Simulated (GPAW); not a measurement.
# TaS2 (P-3m1) in GPAW: a series of runs

The runs below take TaS2 through gruneisen, Fermi surface, with LDA, PBE.

Everything below comes from runs of GPAW 26.7.0. Logs are shortened: lines on timing, memory, paths and dates and some standing lists are left out, and cuts for length are marked. The log counts tension as positive stress, the text compression.

## Step 1: The crystal as given

Symmetry: P-3m1, No. 164, trigonal system. Conventional cell: a = 3.350 Å, b = 3.350 Å, c = 5.860 Å, α = 90.00°, β = 90.00°, γ = 120.00°. Around Ta (site symmetry -3m) lie 6 S at 2.43 Å. Around S (site symmetry 3m) lie 3 Ta at 2.43 Å.

## Step 2: Gruneisen, LDA

File run.py:

```python
import json
import numpy as np
from ase import Atoms
from ase.constraints import FixSymmetry
from ase.filters import FrechetCellFilter
from ase.io import write
from ase.optimize import BFGS
from phonopy import Phonopy
from phonopy.structure.atoms import PhonopyAtoms
from gpaw import GPAW, PW, setup_paths

setup_paths.insert(0, '.')

atoms = Atoms(['Ta', 'S', 'S'],
              cell=[[3.35, 0.0, 0.0],
                    [-1.675, 2.9011851027, 0.0],
                    [0.0, 0.0, 5.86]],
              scaled_positions=[[0.0, 0.0, 0.0],
                                [0.6666666667, 0.3333333333, 0.75],
                                [0.3333333333, 0.6666666667, 0.25]],
              pbc=True)

calc = GPAW(mode=PW(510),
            xc='LDA',
            kpts={'size': (8, 8, 4), 'gamma': True},
            occupations={'name': 'fermi-dirac', 'width': 0.05},
            nbands=25,
            convergence={'density': 1e-06, 'eigenstates': 1e-09},
            eigensolver='ppcg',
            maxiter=100,
            txt='gpaw.txt')
atoms.calc = calc
atoms.set_constraint(FixSymmetry(atoms))
BFGS(FrechetCellFilter(atoms), trajectory='relax.traj', logfile='-').run(fmax=0.005, steps=40)
atoms.set_constraint()
energy = atoms.get_potential_energy()
forces = atoms.get_forces()
stress = atoms.get_stress()
calc.write('gs.gpw')
write('result.traj', atoms)
print('Cell:', atoms.cell.cellpar().round(4))
print(atoms.get_scaled_positions().round(5))

def force_constants(scale):
    unit = PhonopyAtoms(symbols=atoms.get_chemical_symbols(), cell=atoms.cell[:] * scale**(1 / 3),
                        scaled_positions=atoms.get_scaled_positions())
    ph = Phonopy(unit, supercell_matrix=np.diag([1, 1, 1]), primitive_matrix=np.eye(3), symprec=1e-4)
    ph.generate_displacements(distance=0.01)
    forces = []
    for i, sc in enumerate(ph.supercells_with_displacements):
        a = Atoms(sc.symbols, cell=sc.cell, scaled_positions=sc.scaled_positions, pbc=True)
        c = GPAW(mode=PW(510),
                 xc='LDA',
                 kpts={'size': (8, 8, 4), 'gamma': True},
                 occupations={'name': 'fermi-dirac', 'width': 0.05},
                 nbands=25,
                 convergence={'density': 1e-06, 'eigenstates': 1e-09},
                 eigensolver='ppcg',
                 maxiter=100,
                 txt=f'disp-{scale:.3f}-{i:02d}.txt')
        a.calc = c
        f = a.get_forces()
        forces.append(f - f.mean(axis=0))
        print(f'displacement {i}: drift', f.mean(axis=0).round(5), flush=True)
    ph.forces = forces
    ph.produce_force_constants()
    ph.symmetrize_force_constants()
    return ph

qpoints = [[0.0, 0.0, 0.0]]
results = {}
for scale in [0.99, 1.0, 1.01]:
    ph = force_constants(scale)
    ph.run_qpoints(qpoints)
    nu = ph.qpoints.frequencies * 33.35641  # THz to cm^-1
    results[f'{scale:.3f}'] = nu.tolist()
    for qp, f in zip(qpoints, nu):
        print(scale, np.round(qp, 4), f.round(2))

lo, mid, hi = (np.array(results[x]) for x in ('0.990', '1.000', '1.010'))
gamma = np.where(abs(mid) > 5, -(hi - lo) / (np.log(1.01 / 0.99) * np.where(abs(mid) > 5, mid, 1)), 0)
results['gamma'] = gamma.tolist()
print('Mode Grueneisen parameters:')
print(gamma.round(3))
json.dump(results, open('phonons.json', 'w'))
```

Potentials or basis: PAW data sets generated in the run's folder for this functional, pw.

Launch:

```
> gpaw-setup -f LDA S Ta
> OMP_NUM_THREADS=1 python run.py
```

gpaw.txt:

```text
__  _  _
 | _ |_)|_||  |
 |__||  | ||/\| - 26.7.0

Input parameters:
  mode=PW(ecut=510.0),
  convergence={'density': 1e-06, 'eigenstates': 1e-09},
  eigensolver=PPCG(niter=2, min_niter=1, max_buffer_mem=209715200, blocksize=None, rr_modulo=5, include_cg=True, promote_inner_dtype=False, tolerances=None),
  kpts=MonkhorstPack(size=(8, 8, 4), gamma=True),
  maxiter=100,
  nbands=25,
  occupations=Occupations(name='fermi-dirac', width=0.05),
  xc=XC(name='LDA')

Diagonalizing LCAO Hamiltonian
Converting LCAO to pw mode

            S

         S

       Ta

Atoms  # Å, Bohr magnetons
|   | symbol |        x |        y |        z |    initial magnetic moments |
|---|--------|----------|----------|----------|-----------------------------|
| 0 |     Ta | 0.000000 | 0.000000 | 0.000000 | ( 0.0000,  0.0000,  0.0000) |
| 1 |      S | 1.675000 | 0.967062 | 4.395000 | ( 0.0000,  0.0000,  0.0000) |
| 2 |      S | 0.000000 | 1.934123 | 1.465000 | ( 0.0000,  0.0000,  0.0000) |

Unit cell  # Å
| periodic |         x |        y |        z |  lengths |     angles |
|----------|-----------|----------|----------|----------|------------|
|      yes |  3.350000 | 0.000000 | 0.000000 | 3.350000 |  90.000000 |
|      yes | -1.675000 | 2.901185 | 0.000000 | 3.350000 |  90.000000 |
|      yes |  0.000000 | 0.000000 | 5.860000 | 5.860000 | 120.000000 |

Number of symmetries: 12
Symmetry operations  # r_c * U_cc + t_c -> r_c
|    | kind |            matrix            |
|----|------|------------------------------|
|  0 |  σ   |  1, 1, 0,  0,-1, 0,  0, 0, 1 |
|  1 |  S6  |  1, 1, 0, -1, 0, 0,  0, 0,-1 |
|  2 |  E   |  1, 0, 0,  0, 1, 0,  0, 0, 1 |
|  3 |  C2  |  1, 0, 0, -1,-1, 0,  0, 0,-1 |
|  4 |  C2  |  0, 1, 0,  1, 0, 0,  0, 0,-1 |
|  5 |  C3  |  0, 1, 0, -1,-1, 0,  0, 0, 1 |
|  6 |  S6  |  0,-1, 0,  1, 1, 0,  0, 0,-1 |
|  7 |  σ   |  0,-1, 0, -1, 0, 0,  0, 0, 1 |
|  8 |  σ   | -1, 0, 0,  1, 1, 0,  0, 0, 1 |
[... 218 lines left out ...]
Atoms  # Å, Bohr magnetons
|   | symbol |        x |        y |        z |    initial magnetic moments |
|---|--------|----------|----------|----------|-----------------------------|
| 0 |     Ta | 0.000000 | 0.000000 | 0.000000 | ( 0.0000,  0.0000,  0.0000) |
| 1 |      S | 1.674686 | 0.966881 | 4.394824 | ( 0.0000,  0.0000,  0.0000) |
| 2 |      S | 0.000000 | 1.933761 | 1.479326 | ( 0.0000,  0.0000,  0.0000) |

Unit cell  # Å
| periodic |         x |        y |        z |  lengths |     angles |
|----------|-----------|----------|----------|----------|------------|
|      yes |  3.349372 | 0.000000 | 0.000000 | 3.349372 |  90.000000 |
|      yes | -1.674686 | 2.900642 | 0.000000 | 3.349372 |  90.000000 |
|      yes |  0.000000 | 0.000000 | 5.874150 | 5.874150 | 120.000000 |

Number of symmetries: 12
Symmetry operations  # r_c * U_cc + t_c -> r_c
|    | kind |            matrix            |
|----|------|------------------------------|
|  0 |  σ   |  1, 1, 0,  0,-1, 0,  0, 0, 1 |
|  1 |  S6  |  1, 1, 0, -1, 0, 0,  0, 0,-1 |
|  2 |  E   |  1, 0, 0,  0, 1, 0,  0, 0, 1 |
|  3 |  C2  |  1, 0, 0, -1,-1, 0,  0, 0,-1 |
|  4 |  C2  |  0, 1, 0,  1, 0, 0,  0, 0,-1 |
|  5 |  C3  |  0, 1, 0, -1,-1, 0,  0, 0, 1 |
|  6 |  S6  |  0,-1, 0,  1, 1, 0,  0, 0,-1 |
|  7 |  σ   |  0,-1, 0, -1, 0, 0,  0, 0, 1 |
|  8 |  σ   | -1, 0, 0,  1, 1, 0,  0, 0, 1 |
[... 135 lines left out ...]
SCF iterations
|iter     | |      energy | eigst |  dens |
|---------|-|-------------|-------|-------|
|iter:   1| |  -23.730082 | -1.33 |       |
|iter:   2| |  -23.663533 | -3.67 | -1.53 |
|iter:   3| |  -23.569582 | -2.55 | -1.64 |
|iter:   4| |  -23.566819 | -3.71 | -2.35 |
|iter:   5| |  -23.566379c| -4.50 | -2.71 |
|iter:   6| |  -23.566359c| -5.90 | -3.08 |
|iter:   7| |  -23.566359c| -7.68 | -3.88 |
|iter:   8| |  -23.566359c| -8.34 | -4.41 |
|iter:   9| |  -23.566359c| -9.18c| -5.40 |
|iter:  10| |  -23.566359c| -9.94c| -6.03c|

Converged in 10 steps
Energy contributions relative to reference atoms: (reference = -445571.487469)

Energy contributions:
  Kinetic:          23.240928
  Coulomb:         -24.259118
  Zero:             -0.158296
  External:          0.000000
  Xc:              -22.379530
  Entropy:          -0.020686
  Spinorbit:         0.000000
  ----------------------------
  Free energy:     -23.576702
  Extrapolated:    -23.566359
[... 28 lines left out ...]
No gap
No difference between direct/indirect transitions

Stress tensor  # eV/Ang^3
|        x |        y |         z |
|----------|----------|-----------|
| 0.008611 | 0.000000 |  0.000000 |
| 0.000000 | 0.008611 |  0.000000 |
| 0.000000 | 0.000000 | -0.015579 |

Forces  # eV/Ang
|        x |       y |        z |
|----------|---------|----------|
| -0.00000 | 0.00000 |  0.00000 |  # Ta   0
|  0.00000 | 0.00000 | -0.53028 |  # S    1
| -0.00000 | 0.00000 |  0.53028 |  # S    2
[... 9 lines left out ...]
Atoms  # Å, Bohr magnetons
|   | symbol |        x |        y |        z |    initial magnetic moments |
|---|--------|----------|----------|----------|-----------------------------|
| 0 |     Ta | 0.000000 | 0.000000 | 0.000000 | ( 0.0000,  0.0000,  0.0000) |
| 1 |      S | 1.670367 | 0.964387 | 4.390116 | ( 0.0000,  0.0000,  0.0000) |
| 2 |      S | 0.000000 | 1.928774 | 1.515261 | ( 0.0000,  0.0000,  0.0000) |

Unit cell  # Å
| periodic |         x |         y |        z |  lengths |     angles |
|----------|-----------|-----------|----------|----------|------------|
|      yes |  3.340734 | -0.000000 | 0.000000 | 3.340734 |  90.000000 |
|      yes | -1.670367 |  2.893161 | 0.000000 | 3.340734 |  90.000000 |
|      yes | -0.000000 | -0.000000 | 5.905377 | 5.905377 | 120.000000 |

Number of symmetries: 12
Symmetry operations  # r_c * U_cc + t_c -> r_c
|    | kind |            matrix            |
|----|------|------------------------------|
|  0 |  σ   |  1, 1, 0,  0,-1, 0,  0, 0, 1 |
|  1 |  S6  |  1, 1, 0, -1, 0, 0,  0, 0,-1 |
|  2 |  E   |  1, 0, 0,  0, 1, 0,  0, 0, 1 |
|  3 |  C2  |  1, 0, 0, -1,-1, 0,  0, 0,-1 |
|  4 |  C2  |  0, 1, 0,  1, 0, 0,  0, 0,-1 |
|  5 |  C3  |  0, 1, 0, -1,-1, 0,  0, 0, 1 |
|  6 |  S6  |  0,-1, 0,  1, 1, 0,  0, 0,-1 |
|  7 |  σ   |  0,-1, 0, -1, 0, 0,  0, 0, 1 |
|  8 |  σ   | -1, 0, 0,  1, 1, 0,  0, 0, 1 |
[... 217 lines left out ...]
Atoms  # Å, Bohr magnetons
|   | symbol |        x |        y |        z |    initial magnetic moments |
|---|--------|----------|----------|----------|-----------------------------|
| 0 |     Ta | 0.000000 | 0.000000 | 0.000000 | ( 0.0000,  0.0000,  0.0000) |
| 1 |      S | 1.666022 | 0.961878 | 4.384258 | ( 0.0000,  0.0000,  0.0000) |
| 2 |      S | 0.000000 | 1.923757 | 1.524593 | ( 0.0000,  0.0000,  0.0000) |

Unit cell  # Å
| periodic |         x |         y |        z |  lengths |     angles |
|----------|-----------|-----------|----------|----------|------------|
|      yes |  3.332045 | -0.000000 | 0.000000 | 3.332045 |  90.000000 |
|      yes | -1.666022 |  2.885635 | 0.000000 | 3.332045 |  90.000000 |
|      yes | -0.000000 | -0.000000 | 5.908851 | 5.908851 | 120.000000 |

Number of symmetries: 12
Symmetry operations  # r_c * U_cc + t_c -> r_c
|    | kind |            matrix            |
|----|------|------------------------------|
|  0 |  σ   |  1, 1, 0,  0,-1, 0,  0, 0, 1 |
|  1 |  S6  |  1, 1, 0, -1, 0, 0,  0, 0,-1 |
|  2 |  E   |  1, 0, 0,  0, 1, 0,  0, 0, 1 |
|  3 |  C2  |  1, 0, 0, -1,-1, 0,  0, 0,-1 |
|  4 |  C2  |  0, 1, 0,  1, 0, 0,  0, 0,-1 |
|  5 |  C3  |  0, 1, 0, -1,-1, 0,  0, 0, 1 |
|  6 |  S6  |  0,-1, 0,  1, 1, 0,  0, 0,-1 |
|  7 |  σ   |  0,-1, 0, -1, 0, 0,  0, 0, 1 |
|  8 |  σ   | -1, 0, 0,  1, 1, 0,  0, 0, 1 |
[... 135 lines left out ...]
SCF iterations
|iter     | |      energy | eigst |  dens |
|---------|-|-------------|-------|-------|
|iter:   1| |  -23.697091 | -1.50 |       |
|iter:   2| |  -23.654990 | -3.92 | -1.63 |
|iter:   3| |  -23.596775 | -2.90 | -1.75 |
|iter:   4| |  -23.594635 | -3.91 | -2.36 |
|iter:   5| |  -23.594216c| -4.53 | -2.75 |
|iter:   6| |  -23.594205c| -5.92 | -3.18 |
|iter:   7| |  -23.594205c| -7.14 | -3.84 |
|iter:   8| |  -23.594206c| -7.98 | -4.35 |
|iter:   9| |  -23.594206c| -9.61c| -5.19 |
|iter:  10| |  -23.594206c|-10.11c| -5.92 |
|iter:  11| |  -23.594206c|-10.56c| -6.49c|

Converged in 11 steps
Energy contributions relative to reference atoms: (reference = -445571.487469)

Energy contributions:
  Kinetic:          18.832769
  Coulomb:         -20.534905
  Zero:             -0.147608
  External:          0.000000
  Xc:              -21.735336
  Entropy:          -0.018251
  Spinorbit:         0.000000
  ----------------------------
  Free energy:     -23.603331
  Extrapolated:    -23.594206
[... 273 lines left out ...]
No gap
No difference between direct/indirect transitions

Stress tensor  # eV/Ang^3
|         x |         y |        z |
|-----------|-----------|----------|
|  0.008482 | -0.000000 | 0.000000 |
| -0.000000 |  0.008482 | 0.000000 |
|  0.000000 |  0.000000 | 0.018512 |

Forces  # eV/Ang
|        x |        y |        z |
|----------|----------|----------|
| -0.00000 |  0.00000 |  0.00000 |  # Ta   0
| -0.00000 | -0.00000 |  0.14541 |  # S    1
|  0.00000 |  0.00000 | -0.14541 |  # S    2
[... 9 lines left out ...]
Atoms  # Å, Bohr magnetons
|   | symbol |        x |        y |        z |    initial magnetic moments |
|---|--------|----------|----------|----------|-----------------------------|
| 0 |     Ta | 0.000000 | 0.000000 | 0.000000 | ( 0.0000,  0.0000,  0.0000) |
| 1 |      S | 1.641488 | 0.947714 | 4.343956 | ( 0.0000,  0.0000,  0.0000) |
| 2 |      S | 0.000000 | 1.895427 | 1.547132 | ( 0.0000,  0.0000,  0.0000) |

Unit cell  # Å
| periodic |         x |        
[... cut ...]
[Å]
      core: 3.45  # [Å]
    projectors
    | kind |    occ | energy [eV] | rcut [Å] |
    |------|--------|-------------|----------|
    |   5s |  2.000 |     -72.979 |    1.365 |
    |   6s |  2.000 |      -5.599 |    1.365 |
    |   5p |  6.000 |     -39.590 |    1.349 |
    |   6p |  0.000 |      -1.483 |    1.349 |
    |   5d |  3.000 |      -3.794 |    1.307 |
    |    d |        |      23.417 |    1.307 |
[... 306 lines left out ...]
SCF iterations
|iter     | |      energy | eigst |  dens |
|---------|-|-------------|-------|-------|
|iter:   1| |  -23.645949 | -2.09 |       |
|iter:   2| |  -23.635299 | -4.51 | -1.94 |
|iter:   3| |  -23.621275 | -3.44 | -2.06 |
|iter:   4| |  -23.620780 | -4.53 | -2.72 |
|iter:   5| |  -23.620682c| -5.19 | -3.09 |
|iter:   6| |  -23.620681c| -6.77 | -3.55 |
|iter:   7| |  -23.620681c| -8.16 | -4.14 |
|iter:   8| |  -23.620681c| -9.01c| -4.77 |
|iter:   9| |  -23.620681c|-10.04c| -5.80 |
|iter:  10| |  -23.620681c|-10.59c| -6.25c|

Converged in 10 steps
Energy contributions relative to reference atoms: (reference = -445571.487469)

Energy contributions:
  Kinetic:          23.390422
  Coulomb:         -24.021270
  Zero:             -0.156163
  External:          0.000000
  Xc:              -22.826207
  Entropy:          -0.014924
  Spinorbit:         0.000000
  ----------------------------
  Free energy:     -23.628143
  Extrapolated:    -23.620681
[... 280 lines left out ...]
Forces  # eV/Ang
|        x |       y |        z |
|----------|---------|----------|
| -0.00000 | 0.00000 |  0.00000 |  # Ta   0
| -0.00000 | 0.00000 | -0.00044 |  # S    1
|  0.00000 | 0.00000 |  0.00044 |  # S    2

# Writing to gs.gpw (mode='')
```

Wall time 12 min (1 thread of INTEL XEON PLATINUM 8581C at 2.10GHz (Emerald Rapids), shared host); peak memory 0.51 GiB.

What came out:

| Property | Result |
| --- | --- |
| Free energy | -23.6282 eV |
| Relaxed volume | 17.81 Å³/atom |
| Relaxed cell | a = 3.288 Å, b = 3.288 Å, c = 5.706 Å, α = 90.00°, β = 90.00°, γ = 120.00° |
| Space group after relaxing (to 0.05 Å) | P-3m1 (No. 164) |
| Pressure after relaxing | 0.0 GPa |
| Band gap on the k mesh | none (metal or under the smearing width) |
| Highest phonon frequency at Γ | 379 cm⁻¹ |

Final structure:
```
Ta S
1.0
     3.28796    0.00000    0.00000
    -1.64398    2.84746    0.00000
     0.00000    0.00000    5.70603
Ta S
1 2
Direct
  0.00000 0.00000 0.00000
  0.66667 0.33333 0.73044
  0.33333 0.66667 0.26956
```

Levels at points of the mesh, in eV from the Fermi level:
| k point | band 9 | band 10 | band 11 | band 12 | band 13 | band 14 | band 15 | band 16 | band 17 | band 18 |
| --- | --- | --- | --- | --- | --- | --- | --- | --- | --- | --- |
| (0.00, 0.00, 0.00) | -3.79 | -0.94 | -0.44 | -0.44 | -0.16 | 0.19 | 0.19 | 3.77 | 3.77 | 5.27 |
| (0.00, 0.00, 0.50) | -3.74 | -3.74 | -0.71 | -0.71 | 0.14 | 0.14 | 1.17 | 4.44 | 4.44 | 5.84 |
| (0.50, 0.50, 0.00) | -4.58 | -3.75 | -3.60 | -2.11 | -0.95 | 2.77 | 3.37 | 4.21 | 5.24 | 5.61 |
| (0.50, 0.50, 0.50) | -4.46 | -4.00 | -1.93 | -1.58 | -1.56 | 2.76 | 3.39 | 4.14 | 4.15 | 5.29 |

Phonon frequencies in cm⁻¹ (negative: imaginary):
```csv
q point,frequencies
"(0.000, 0.000, 0.000)",0 0 0 215 215 264 264 379 379
```

Mode Grüneisen parameters of phonons at Γ, in order of frequency: 2.17, 2.17, 1.69, 1.69, 1.40, 1.37

Caveat: the cutoff is short for stress and forces, so pressures can be off by a GPa or more; the density grid can change from cell to cell, which puts small steps into energies and stress. The run has no spin-orbit coupling, so splittings on Ta are missing.

(Part 1 of 2 ends here.)
